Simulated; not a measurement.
# HfV2

The computed numbers are results of r²SCAN, scalar-relativistic (collinear spin) in a plane-wave PAW code at 500 eV, Γ-centred 8×8×8 mesh, 0.05 eV Gaussian smearing. The datasets are the program's generated set soft_2.

```
Hf V
1.0
    -2.62886    2.62833    3.60405
     2.62886   -2.62833    3.60405
     2.62886    2.62833   -3.60405
Hf V
2 4
Cartesian
  0.0000 1.3142 4.5062
  2.6289 1.3142 -0.9022
  0.0000 0.0000 0.0000
  0.0000 2.6283 0.0000
  1.3144 1.3142 1.8020
  -1.3144 1.3142 1.8020
```

The chain of runs began from a structure of the Materials Project database, expanded in volume; all values here are this work's own. Such entries can be computed or ordered models and not known phases.

Magnetic state: antiferromagnetic, site spin moments V -1.06, 1.05 μB.

The cell is relaxed to zero pressure at this level.

Path: Γ–X–F2 | Σ0–Γ–Y0 | U0–X | Γ–R–W–S–Γ–T–W, with Γ = (0.000, 0.000, 0.000), X = (-0.500, -0.500, 0.500), F2 = (-0.383, -0.617, 0.617), Σ0 = (0.383, -0.383, 0.383), Y0 = (-0.383, 0.383, 0.383), U0 = (-0.617, -0.383, 0.617), R = (0.000, -0.500, 0.500), W = (-0.250, -0.250, 0.750), S = (-0.500, 0.000, 0.500), T = (0.000, 0.000, 0.500) in reciprocal vectors of the calculation's cell.

Q: Is it a metal or an insulator, and if it has a gap, where are the band edges on this path?

A: A metal: bands cross the Fermi level.

Levels between -4 and 4 eV from the Fermi level at the path's named points:
| point | spin | below E_F (eV) | above E_F (eV) |
| --- | --- | --- | --- |
| Γ | up | -3.26 -2.47 -2.37 -2.33 -1.56 -1.43 -1.36 -0.69 -0.50 -0.48 -0.45 | 0.01 0.42 0.46 1.45 1.79 1.83 2.00 2.27 2.35 2.40 2.64 2.89 3.29 3.81 |
| Γ | down | -3.27 -2.47 -2.37 -2.34 -1.56 -1.43 -1.36 -0.69 -0.50 -0.48 -0.45 0.00 | 0.42 0.47 1.44 1.80 1.83 2.00 2.27 2.35 2.40 2.64 2.89 3.29 3.81 |
| X | up | -3.45 -3.11 -2.70 -1.42 -1.39 -1.26 -1.07 -0.81 -0.71 -0.66 -0.64 -0.64 -0.18 | 0.07 0.09 0.76 1.37 1.80 1.83 1.90 2.69 2.82 2.87 3.09 |
| X | down | -3.45 -3.12 -2.70 -1.42 -1.40 -1.26 -1.07 -0.81 -0.71 -0.66 -0.64 -0.64 -0.17 | 0.08 0.08 0.76 1.37 1.80 1.83 1.90 2.69 2.81 2.87 3.09 |
| F2 and Σ0 | up | -3.95 -3.68 -3.31 -2.66 -1.74 -1.60 -1.25 -0.99 -0.72 -0.68 -0.65 -0.50 -0.32 -0.12 -0.07 | 0.16 1.15 1.21 1.64 1.77 2.21 2.85 3.02 3.18 3.20 3.74 3.81 3.98 |
| F2 and Σ0 | down | -3.84 -3.69 -3.19 -2.97 -1.66 -1.27 -1.19 -1.05 -0.94 -0.87 -0.70 -0.39 -0.25 -0.21 | 0.19 0.32 0.64 1.46 1.48 1.63 2.08 2.75 3.00 3.04 3.18 3.72 |
| Y0 and U0 | up | -3.85 -3.69 -3.19 -2.97 -1.66 -1.27 -1.19 -1.05 -0.94 -0.87 -0.70 -0.39 -0.25 -0.21 | 0.19 0.31 0.64 1.46 1.48 1.63 2.08 2.75 3.01 3.04 3.18 3.73 |
| Y0 and U0 | down | -3.95 -3.68 -3.31 -2.66 -1.73 -1.60 -1.25 -0.99 -0.72 -0.68 -0.65 -0.50 -0.32 -0.12 -0.07 | 0.16 1.15 1.21 1.64 1.77 2.20 2.85 3.01 3.18 3.20 3.74 3.81 3.99 |
| R | up | -3.00 -2.37 -2.32 -1.67 -1.17 -0.91 -0.72 -0.48 -0.38 -0.30 -0.11 | 0.08 0.20 0.31 1.68 1.93 2.20 2.30 2.42 2.52 2.56 2.76 2.77 2.96 3.57 3.79 |
| R | down | -2.91 -2.27 -2.19 -1.45 -1.01 -0.90 -0.68 -0.48 -0.43 -0.36 -0.34 -0.33 -0.24 | 0.48 1.72 1.84 2.11 2.17 2.21 2.35 2.56 2.64 2.71 3.06 3.84 |
| W | up | -3.54 -3.54 -3.36 -3.36 -1.59 -1.59 -1.21 -1.21 -0.80 -0.80 -0.65 -0.65 -0.28 -0.28 | 0.52 0.52 0.66 0.66 1.77 1.77 2.79 2.79 3.10 3.10 3.54 3.54 3.96 3.96 |
| W | down | -3.54 -3.54 -3.36 -3.36 -1.59 -1.59 -1.21 -1.21 -0.81 -0.81 -0.65 -0.65 -0.28 -0.28 | 0.52 0.52 0.67 0.67 1.77 1.77 2.79 2.79 3.09 3.09 3.54 3.54 3.95 3.95 |
| S | up | -2.91 -2.27 -2.19 -1.45 -1.01 -0.90 -0.68 -0.48 -0.43 -0.36 -0.34 -0.33 -0.24 | 0.48 1.71 1.84 2.11 2.17 2.21 2.36 2.56 2.64 2.71 3.06 3.84 |
| S | down | -3.00 -2.38 -2.32 -1.67 -1.17 -0.91 -0.73 -0.48 -0.38 -0.31 -0.11 | 0.08 0.20 0.31 1.68 1.94 2.20 2.29 2.42 2.52 2.55 2.75 2.77 2.96 3.57 3.78 |
| T | up | -3.93 -3.93 -2.85 -2.85 -1.20 -1.20 -1.19 -1.19 -1.07 -1.07 -0.60 -0.60 -0.45 -0.45 0.00 0.00 | 0.86 0.86 2.14 2.14 2.49 2.49 2.66 2.66 3.59 3.59 |
| T | down | -3.93 -3.93 -2.85 -2.85 -1.21 -1.21 -1.19 -1.19 -1.07 -1.07 -0.60 -0.60 -0.45 -0.45 -0.01 -0.01 | 0.86 0.86 2.14 2.14 2.48 2.48 2.66 2.66 3.59 3.59 |

Cost: 3.1 min on 4 threads of Arm Neoverse V2 (shared host), peak memory 2.8 GiB.

For elements this heavy, spin–orbit coupling would shift levels and gaps; it isn't included here. The run wasn't fully tested for a lower electronic state. Site moments are of spin, integrated over atomic spheres.
